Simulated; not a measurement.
SrCl2: gap on mesh against amplitude

All results are calculated. A normal mode of the cell frozen into a crystal at growing amplitude, by plane-wave density functional theory with PAW datasets, the gap read on the k mesh, zero where bands cross the Fermi level.

The cell before atoms are moved (space group Fm-3m, No. 225):
```
CELL_PARAMETERS angstrom
0.00000 3.48550 3.48550
3.48550 0.00000 3.48550
3.48550 3.48550 0.00000
ATOMIC_POSITIONS crystal
Sr 0.00000 0.00000 0.00000
Cl 0.25000 0.25000 0.25000
Cl 0.75000 0.75000 0.75000
```

Settings of every row: functional PBEsol; dispersion none; spin none; wave cutoff 420 eV; k mesh 6x6x6; occupations gaussian; smearing width 0.05 eV; k shift 0x0x0; start as given.

Atom:
| element | mode x (displacement for amplitude 1) | mode y (displacement for amplitude 1) | mode z (displacement for amplitude 1) |
| --- | --- | --- | --- |
| Sr | 0 | 0 | 0 |
| Cl | -0.2903 | -0.7549 | 0.5881 |
| Cl | 0.2903 | 0.7549 | -0.5881 |

Limits: reference crystal is not relaxed; semilocal functionals tend to give too small a gap.

| row | amplitude (Å of the largest displacement) | gap on mesh (eV) |
| --- | --- | --- |
| 1 | -0.2 | 4.984 |
| 2 | -0.15 | 5.056 |
| 3 | -0.1 | 5.109 |
| 4 | -0.05 | 5.141 |
| 5 | 0 | ? |
| 6 | 0.05 | 5.141 |
| 7 | 0.1 | 5.108 |
| 8 | 0.15 | 5.053 |
| 9 | 0.175 | 5.017 |
| 10 | 0.2 | 4.976 |

Question: what gap on mesh should row 5 give?

Worked fit of gap on mesh. Take t = amplitude, in Å of the largest displacement. The shown rows have t = -0.2, -0.15, -0.1, -0.05, 0.05, 0.1, 0.15, 0.175, 0.2. Least squares give gap on mesh = 5.1515 − 0.0148 × t − 4.296 × t² eV; a straight line predicts inner rows, each left out in turn, worse (root mean square 0.058 against 0.0011 eV). The rows lie off it by 0.001, -0.001, -0.001, -0.001, 0.001, 0.001, 0.000, 0.000, -0.001. The withheld row has t = 0, so the fit gives 5.1515 − 0.0148 × (0) − 4.296 × (0)² = 5.152 eV.

The calculation gave 5.152 eV. The fit meets it to the printed digit.
